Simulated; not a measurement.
# Fe on an Al site in AlAs

These are results of DFT PBE, scalar-relativistic, plane waves, PAW, not measurements. Settings: 420 eV cutoff, 2×2×2 k-mesh, shifted by half a step, Gaussian smearing of 0.01 eV, collinear spin.

Host crystal, relaxed:

```
Al As
1.0
     0.00000    2.86396    2.86396
     2.86396    0.00000    2.86396
     2.86396    2.86396    0.00000
Al As
1 1
Direct
  0.00000 0.00000 0.00000
  0.75000 0.75000 0.75000
```

Supercell of 32 atoms, rows in host cell vectors: 1 1 1; 1 -3 1; 1 1 -3. Atoms relax at the host's cell, keeping the symmetry that the supercell leaves at the site. The cell is small, so energies carry finite-size errors of tenths of an eV. The host's Kohn–Sham gap is 1.50 eV. Atoms are taken from and returned to the elements' standard states. Charged cells are corrected for image charges with the computed static dielectric tensor (mean 11.6) and aligned with the host's potential at far atoms (alignment terms reach 0.11 eV; the program doubts the alignment in some charges, where it is up to 0.11 eV). No band-filling term is added, and the Fermi level counts from the host's valence band top.

Defect: Fe on an Al site set at (0.000, 0.000, 0.000) of the host cell. Before relaxation its nearest neighbours are 4 As at 2.48 Å.

```tsv
charge	E_f at the valence band top (eV)	over the neutral state (eV)	moment (μB)	largest move (Å)	atoms near the site
+1	2.38	0.16	4.00	0.06	4 As at 2.42 Å
0	2.22	0.00	5.00	0.04	4 As at 2.44 Å
-1	3.03	0.81	4.00	0.04	4 As at 2.44 Å
```

Among the charges computed the stable one is 0 at the valence band top, changing to -1 at 0.81 eV. In charge +1 the extra carrier would gain by moving to a band edge of the host, so it isn't bound in the gap. In charge +1, -1 the cell has partly filled bands: a level of the defect may be part filled, the carrier may sit in the host's bands, or levels may cross between the k points, so transitions that involve it are doubtful.

Time and hardware: 7 of the runs behind this needed 1.9 to 57 s of wall time each (median 18 s), on 1 to 4 threads of AMD EPYC 9R14 (Zen 4) or Arm Neoverse V1 (where recorded). Of these: PBE single point, 13 s on 4 threads; PBE relaxation (3 runs), 51 to 57 s each on 4 threads. Launch command of the longest: `dft run input.yaml --threads 4 --pin off --max-ram 6144MiB --backend cpu --events-out ev --progress --plain --runs-dir out`. This isn't a like-for-like benchmark. Some machines were shared, so the times are rough. The program was a development build.
